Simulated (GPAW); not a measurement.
The system is Ti3Sn.

```
Sn Ti
1.0
     4.15693    0.00000    0.00000
     0.00000    4.15693    0.00000
     0.00000    0.00000    4.15693
Sn Ti
1 3
Direct
  0.00000 0.00000 0.00000
  0.00000 0.50000 0.50000
  0.50000 0.00000 0.50000
  0.50000 0.50000 0.00000
```

Measurements of this composition are mostly on another form, of space group No. 194.

```yaml
Program: GPAW 26.7.0
Task: relaxation of cell and atoms
Functional: PBEsol
Dispersion: D3(BJ)+ATM
Potentials_or_basis: PAW data sets generated in the run's folder for this functional
Cutoff: 600 eV
Basis: pw
k_mesh: 7 × 7 × 7
Occupations: fermi-dirac, width 0.05 eV
Spin: no spin polarisation
```

At the start: pressure -8.4 GPa; volume 17.96 Å³/atom.

Task: Where does the relaxation end?

Result: Over 4 steps the energy falls by 29.2 meV/atom and the volume is 16.72 Å³/atom (-6.9 %); space group Pm-3m (No. 221, to 0.05 Å).

The path:
| step | energy change (eV) | largest force (eV/Å) | pressure (GPa) | volume (Å³) |
| --- | --- | --- | --- | --- |
| 1 | 0.0000 | 0.0000 | -8.44 | 71.83 |
| 2 | -0.0327 | 0.0000 | -7.39 | 71.11 |
| 3 | -0.1149 | 0.0000 | 0.62 | 66.55 |
| 4 | -0.1168 | 0.0000 | -0.04 | 66.88 |

Final structure:
```
CELL_PARAMETERS angstrom
4.05907 0.00000 0.00000
0.00000 4.05907 0.00000
0.00000 0.00000 4.05907
ATOMIC_POSITIONS crystal
Sn 0.00000 0.00000 0.00000
Ti 0.00000 0.50000 0.50000
Ti 0.50000 0.00000 0.50000
Ti 0.50000 0.50000 0.00000
```

Caveat: the real-space grid changes only in steps as the cell moves; pairwise dispersion overbinds metals, which lowers pressure and volume.

Cost: the GPAW run behind this (4 atoms in its input) needed 2.5 min of wall time on one thread of Arm Neoverse V1. The host was shared with other jobs.
